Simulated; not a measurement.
Which way does MgBr2 + CdF2 ⇌ MgF2 + CdBr2 run?

Plane-wave DFT with scalar-relativistic PAW potentials, cutoff 420 eV, Γ-centred meshes chosen by cell and gap, Gaussian smearing with energies taken to zero width. Every cell was relaxed (cell and atoms) in a run of its own, within the symmetry of its start. Functional: PBEsol.

Total energies hold large constants for each element; a whole number of eV per atom of each element is taken off below, which cancels in a balanced reaction.

| compound | lowest structure computed | structures tried | V (Å³/atom) | gap on mesh (eV) | E (eV per formula unit, common shift removed) |
| --- | --- | --- | --- | --- | --- |
| MgBr2 | P-3m1 | 1 | 27.78 | 4.41 | -5.5191 |
| CdF2 | Fm-3m | 1 | 13.01 | 2.94 | -5.8636 |
| MgF2 | P4_2/mnm | 2 | 10.99 | 6.89 | -9.9461 |
| CdBr2 | R-3m | 3 | 29.88 | 2.86 | -3.5812 |

Question: Work out the reaction energy at 0 K.

Answer: ΔE = E(MgF2) + E(CdBr2) − E(MgBr2) − E(CdF2) = -2.145 eV, or -207 kJ per mole of reaction (-357 meV/atom). The right side is lower: Mg takes F and Cd takes Br. Pauling's electronegativities (Mg 1.31, Cd 1.69; Br 2.96, F 3.98) would pair Mg with F, the most ionic bond; the result follows that. All four are computed as solids; where they are solids at ordinary conditions entropy changes little. A lower structure that wasn't tried would shift the value, and mixed crystals may lie lower than either side.

An odd mesh misses points on the zone edge, so a gap read on it can be too wide. Each cell of CdBr2, MgBr2 holds layers, and where no dispersion correction was added their binding is poorly described.

Run times: 4 timed runs behind this (PBEsol cell relaxation; inputs of 3 to 6 atoms) took 8.2 to 57 s of wall time each, on 1 to 2 threads of various Arm Neoverse and Intel Xeon processors (where recorded). Some hosts were shared with other jobs. The program was a development build.
